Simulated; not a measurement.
**ZrO2: strain energy, fitted**

ZrO2, Fm-3m, a = 5.116 Å. This isn't the usual stable structure of the compound. The program: PBE, PAW, 420 eV, Γ-centred 6×6×6 mesh on 6 atoms, Gaussian smearing 0.02 eV; no spin polarisation. Series: shear of c along a, cell held, atoms relaxed; x is the strain in per cent (engineering shear). The axes a, b, c are those of the computed cell (3.617, 3.617, 5.116 Å), along [1 1 0], [-1 1 0], [0 0 1] of the cell named above. y is the free energy over the unstrained cell, V0 = 11.157 Å³/atom. Symmetry makes y even in x.

```tsv
x (%)	y (meV/atom)
0.0	0.00
1.5	?
3.0	1.92
4.5	4.33
6.0	7.71
9.0	17.35
```

**Question.** Fit y = c2 x² + c4 x⁴ to the other rows, turn c2 into a modulus, and predict the missing energy.

**Answer.** Least squares on the rows shown. y = 0.21391 x² + 3.6792×10⁻⁶ x⁴. In eV per unit strain² c2 is 2.139; this is the shear stiffness (E = ½ C V0 γ²): 2 × 2.139 × 160.2 / (11.157) = 61 GPa. At x = 1.5 the fit asked for gives 0.48 meV/atom. The run gave 0.49 meV/atom, so the fit is 0.01 meV/atom too low, a small miss on the scale of the series.

Time and hardware: 12 of the runs behind this (inputs of 6 atoms) took 5 to 38 s of wall time each (median 30 s), on one thread of Intel Xeon Platinum 8259CL (Skylake/Cascade Lake). The hosts were shared with other jobs. The program was a development build.
